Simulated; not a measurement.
Ta2O5:

```
Ta O
1.0
     3.67700    0.00000    0.00000
     0.00000    3.89700    0.00000
     0.00000    0.00000    6.21700
Ta O
2 5
Direct
  0.00000 0.00000 0.00000
  0.50000 0.00000 0.50000
  0.00000 0.50000 0.00000
  0.50000 0.00000 0.00000
  0.50000 0.50000 0.50000
  0.00000 0.00000 0.68100
  0.00000 0.00000 0.31900
```

* Program: an electronic-structure code
* Task: relaxation of cell and atoms
* Functional: RPBE
* Dispersion: D3(BJ)
* Potentials or basis: built-in PAW
* Cutoff: 420 eV (not typed: the program's choice for these potentials)
* k mesh: 7 × 7 × 5
* Occupations: fermi-dirac, width 0.05 eV
* Spin: no spin polarisation

At the start: volume 12.73 Å³/atom.

**Question.** How do energy, volume and symmetry change on relaxing?

**Answer.** It ends after 8 steps and the volume is 12.76 Å³/atom (+0.3 %); space group Pmmm (No. 47, to 0.05 Å).

The path:
| step | energy change (eV) | largest force (eV/Å) | volume (Å³) |
| --- | --- | --- | --- |
| 1 | 0.0000 | 0.8776 | 89.09 |
| 2 | -0.0643 | 0.0630 | 88.99 |
| 3 | -0.0659 | 0.0919 | 89.32 |
| 4 | -0.0662 | 0.0152 | 89.32 |
| 5 | -0.0662 | 0.0001 | 89.30 |
| 6 | -0.0679 | 0.0002 | 89.30 |
| 7 | -0.0678 | 0.0001 | 89.34 |
| 8 | -0.0679 | 0.0001 | 89.34 |

Final structure:
```
Ta O
1.0
     3.66382    0.00000    0.00000
     0.00000    3.85448    0.00000
     0.00000    0.00000    6.32610
Ta O
2 5
Direct
  0.00000 0.00000 0.00000
  0.50000 0.00000 0.50000
  0.00000 0.50000 0.00000
  0.50000 0.00000 0.00000
  0.50000 0.50000 0.50000
  0.00000 0.00000 0.67870
  0.00000 0.00000 0.32130
```

Caveat: the plane-wave basis is chosen anew once the cell has moved, so the energies of steps on either side of that aren't comparable; the pressure holds a Pulay correction of +0.6 GPa for the finite cutoff; the PAW data sets come from PBE, with cores solved anew for the run's functional, which leaves a small shift of forces and pressure.

Timing: the RPBE+D3(BJ) cell relaxation behind this (7 atoms in its input) took 19 s on 4 threads of Arm Neoverse V2, with a peak memory of 0.48 GiB. The command was `dft run input.yaml --threads 4 --pin off --max-ram 11264MiB --backend cpu --events-out ev --progress --plain --runs-dir out`. The host was shared, and the program was a development build.
